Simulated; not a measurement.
YN:

```
Y N
1.0
     0.00000    2.43850    2.43850
     2.43850    0.00000    2.43850
     2.43850    2.43850    0.00000
Y N
1 1
Cartesian
  0.0000 0.0000 0.0000
  2.4385 2.4385 2.4385
```

Base run:

| Item | Value |
| --- | --- |
| Program | unnamed code |
| Functional | PBE |
| Potentials or basis | all-electron LAPW, scalar-relativistic |
| Cutoff | 246 eV (chosen from the basis error) |
| Basis error allowed | 0.001 eV/atom |
| k mesh | 9 × 9 × 9 |
| Occupations | gaussian, width 0.02 eV |
| Spin | no spin polarisation |

Its results: band gap on the k mesh 0.24 eV, indirect (least direct gap 0.64 eV); pressure 3.0 GPa.

Task: The run is repeated on the same cell with these changes: functional from PBE to LDA. What comes out?

Result: Band gap on the k mesh 0.14 eV, indirect (least direct gap 0.54 eV); pressure -5.9 GPa.

LDA binds more tightly than PBE, so the same cell stands under less pressure.

Caveats: an odd mesh through Γ misses points on the zone boundary, where band edges often lie.

Wall time of the runs with 2 atoms in the input: PBE single point, 4.6 s; LDA single point, 4.8 s. They ran on one thread of Arm Neoverse V2. This isn't a like-for-like benchmark. The hosts were shared, and the program was a development build.
